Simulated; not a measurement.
Formation energy of LaPtGe

Level of theory: DFT, PBE, scalar-relativistic, no spin polarisation; plane waves to 420 eV with PAW datasets, 10×10×10 k-mesh, Gaussian smearing of 0.05 eV; PAW files: the program's generated set soft_2.

The chain of runs began from a structure of the Materials Project database, expanded in volume; all values here are this work's own. Such entries can be computed or ordered models and not known phases.

It takes space group I4_1md (No. 109, tetragonal). The conventional cell has a = 4.302 Å, b = 4.302 Å, c = 15.153 Å, α = 90.00°, β = 90.00°, γ = 90.00°. Around Ge (site symmetry 2mm) lie 3 Pt at 2.50 to 2.51 Å. Around La (site symmetry 2mm) lie 6 Ge at 3.27 to 3.36 Å and 6 Pt at 3.29 to 3.31 Å. Pt (site symmetry 2mm) has 3 Ge at 2.50 to 2.51 Å as nearest neighbours. (Neighbours are counted to 15 % beyond the shortest distance.)

The elements were computed in their standard states with the same datasets, cutoff and functional. Total energies depend on the potentials used, so only differences within one code and one set of settings carry meaning.

Energy of the relaxed cell (6 atoms, smearing extrapolated to zero): -46142.741 eV. Elements, in eV/atom: Ge -4294.984, La -6250.096, Pt -12523.011.

Task: What is the formation energy?

Result: [-46142.741 − (2 × -4294.984 + 2 × -6250.096 + 2 × -12523.011)] / 6 = -1.09 eV/atom, or -106 kJ per mole of atoms.

The value is for 0 K, without zero-point energy. A negative value shows stability against the elements alone, not against other compounds or structures.

Spin–orbit coupling, which matters for such heavy elements, is left out.

Cost: the PBE single point behind this (6 atoms in its input) took 68 s (wall time) on 4 threads of Intel Xeon 6975P-C (Granite Rapids), with a peak memory of 1.9 GiB. The command was `dft run input.yaml --threads 4 --pin off --max-ram 7168MiB --backend cpu --events-out ev --progress --plain --runs-dir out`. The host was shared with other jobs. The program was a development build.
